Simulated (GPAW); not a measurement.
Here is a GPAW 26.7.0 calculation.

The input run.py:

```python
import numpy as np
from ase.dft.bandgap import bandgap
from ase.io import read, write
from gpaw import GPAW, PW
from gpaw.spinorbit import soc_eigenstates

atoms = read('InP.xyz')

calc = GPAW(mode=PW(600),
            xc={'name': 'optPBE-vdW', 'backend': 'libvdwxc'},
            kpts={'size': (5, 5, 3), 'gamma': True},
            occupations={'name': 'fermi-dirac', 'width': 0.05},
            nbands=31,
            convergence={'density': 1e-05, 'energy': 1e-05},
            maxiter=150,
            txt='gpaw.txt')
atoms.calc = calc
energy = atoms.get_potential_energy()
forces = atoms.get_forces()
calc.write('gs.gpw')
write('result.traj', atoms)
print(f'Energy: {energy:.6f} eV')
print('Forces (eV/A):')
print(forces.round(4))
print('Fermi level:', round(calc.get_fermi_level(), 4), 'eV')
print(f'Gap: {bandgap(calc)[0]:.4f} eV, direct: {bandgap(calc, direct=True)[0]:.4f} eV')

path = atoms.cell.bandpath('GMKGALHA,LM,KH', npoints=100, eps=1e-4)
bs_calc = calc.fixed_density(kpts=path, symmetry='off', nbands=51,
                             convergence={'bands': 'CBM+6.0', 'eigenstates': 1e-6}, txt='bands.txt')
bs = bs_calc.band_structure()
bs.write('bs.json')
print(f'Gap on the path: {bandgap(bs_calc)[0]:.4f} eV')

soc = soc_eigenstates(bs_calc, theta=0, phi=0)
np.savetxt('soc_bands.dat', soc.eigenvalues(), fmt='%.4f')
mesh = soc_eigenstates('gs.gpw', theta=0, phi=0)
np.savetxt('soc_mesh.dat', mesh.eigenvalues(), fmt='%.4f')
print('Fermi level with spin-orbit coupling:', round(mesh.fermi_level, 4), 'eV')
```

Contents of InP.xyz:

```xyz
4
Lattice="4.1681106533 0.0000000000 0.0000000000 -2.0840553266 3.6096897115 0.0000000000 0.0000000000 0.0000000000 6.8399900700" Properties=species:S:1:pos:R:3 pbc="T T T"
In    -0.0000000002      2.4064598078      0.0013423481
In     2.0840553269      1.2032299037      3.4213373831
P     -0.0000000002      2.4064598078      2.5636607682
P      2.0840553269      1.2032299037      5.9836558032
```

Potentials or basis: GPAW PAW data sets (gpaw-data 1.2.1), pw.

Launch:

```console
$ OMP_NUM_THREADS=1 python run.py
```

(1) Estimate the band gap along the path.

(2) What does it give for the band gap on the k mesh?

(3) Predict the largest force.

## Answers

(1) 0.63 eV, direct.

(2) 0.63 eV, direct.

(3) 0.020 eV/Å.

Caveat: spin-orbit coupling was added after a scalar SCF, so levels and gaps hold it while energy, forces, pressure and moments don't; this program's spin-orbit splittings come out too wide for heavy elements; the PAW data sets were made with another functional, which shifts forces and pressure a little.

The optPBE-vdW band structure behind this (4 atoms in its input) took 3.1 min of wall time on one thread of AMD EPYC 7R43 (Zen 3). The host was shared with other jobs, which can slow a run.
